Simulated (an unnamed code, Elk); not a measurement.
## ZrO$_{2}$: the valence top measured from core levels

```xyz
6
Lattice="3.5961 0.0000 0.0000 0.0000 3.5961 0.0000 0.0000 0.0000 5.1770" Properties=species:S:1:pos:R:3 pbc="T T T"
Zr    0.0000    0.0000    0.0000
Zr    1.7980    1.7980    2.5885
O     0.0000    1.7980    1.0509
O     0.0000    1.7980    3.6394
O     1.7980    0.0000    1.5376
O     1.7980    0.0000    4.1261
```

Atoms are numbered in the order listed.

The cell comes from COD entry 2300612, which wasn't checked; take it as a given geometry.

The calculation used DFT, PBE, all-electron APW+lo, Dirac cores, scalar-relativistic bands in Elk 11.2.3 with local patches.

Sampling and basis: a Γ-centred 6×6×4 k mesh, Fermi–Dirac smearing of 0.0136 eV, R·Kmax = 7.5 on the mean sphere radius, lmax = 10, no spin polarisation; the unnamed code's LAPW agrees with Elk's plain run of this crystal within 0.15 eV in the gap (where the two part, Elk's levels and gaps are left out).

The cell is scaled evenly. Fractional coordinates are held (clamped ions).

Sphere radii are held at Zr 2.13, O 1.47 bohr; cores are solved by the Dirac equation on point nuclei.

Only quantities that a quadratic follows smoothly over the whole series are listed; rougher ones are left out.

```csv
ln(V/Vcell),Zr 3d5/2 below the valence top (eV)
-0.0619,166.109
-0.0408,166.259
-0.0202,166.405
-0.0101,166.477
0.0000,166.560
0.0100,166.615
0.0198,166.685
0.0583,166.970
```

Question: Fit the series: how does the valence top move against each core level?

Answer: Least-squares fits y = p0 + p1 x + p2 x² to the rows give Zr 3d5/2 below the valence top (eV): p1 = 7.14, p2 = 0.75. Were the core levels fixed on an absolute scale, p1 would be the deformation potential of the valence top; they shift too, and differently on each atom.

Question: One run, at ln(V/Vcell) = 0.0392, is withheld. Predict its row.

Answer: The fits give 166.830; the run gave 166.827.

Wall time with 6 atoms in the input: unnamed code, 33 s on 2 threads of Intel Xeon 6975P-C (Granite Rapids), shared with other jobs. The unnamed code was a development build.
